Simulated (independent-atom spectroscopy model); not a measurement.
**RbFe₂S₃: electron backscattering and penetration**

Material: RbFe₂S₃, density 3.453 g/cm³ (from a cell in the Crystallography Open Database). Monte Carlo simulation with 6000 electron tracks, free-atom Dirac elastic cross sections and the Joy-Luo stopping power; no straggling, secondaries or channelling.

Beam tilt 60° from the normal.

```tsv
beam (keV)	backscatter coefficient	mean exit energy / beam energy	depth holding 99 % of tracks (nm)	median deposition depth (nm)	radius holding 90 % of exits (nm)
2	0.47	0.72	57	13	38
15	0.48	0.76	1400	380	930
50	0.49	0.77	11000	3000	7300
```

Run: 1.9 s of CPU time on 1 thread of Intel(R) Xeon(R) Processor @ 2.60GHz (shared host), peak memory 0.87 GiB.
